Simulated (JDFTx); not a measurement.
Crystal: CdSe.

```
Cd Se
1.0
     0.00000    3.07027    3.07027
     3.07027    0.00000    3.07027
     3.07027    3.07027    0.00000
Cd Se
1 1
Direct
  0.00000 0.00000 0.00000
  0.25000 0.25000 0.25000
```

Measurements of this composition are mostly on another form, of space group No. 186.

Base run:

| Property | Result |
| --- | --- |
| Program | JDFTx 1.7.0 (patched build) |
| Functional | LDA |
| Potentials or basis | PseudoDojo-SR-LDA-0.4.1-standard |
| Cutoff | 1388 eV |
| Density cutoff | 11102 eV |
| k mesh | 8 × 8 × 8 |
| Occupations | fermi-dirac, width 0.05 eV |
| Spin | no spin polarisation |

Its results: band gap on the k mesh 0.27 eV, direct.

Question: The run is repeated on the same cell with these changes: functional from LDA to PBEsol; potentials or basis from PseudoDojo-SR-LDA-0.4.1-standard to PseudoDojo-SR-PBEsol-0.4.1-standard. What comes out?

Answer: Band gap on the k mesh 0.43 eV, direct.

A k mesh can miss the band edges.

Not every run made on this cell is shown here.

Wall times with 2 atoms in the input: PBEsol single point, 3.7 min on one thread of Arm Neoverse V2; LDA single point, 4.6 min on one thread of Arm Neoverse V1. Launch command: `jdftx -c 1 -i CdSe.in -o CdSe.out`. Each time covers all that its run computed. The hosts were shared with other jobs.
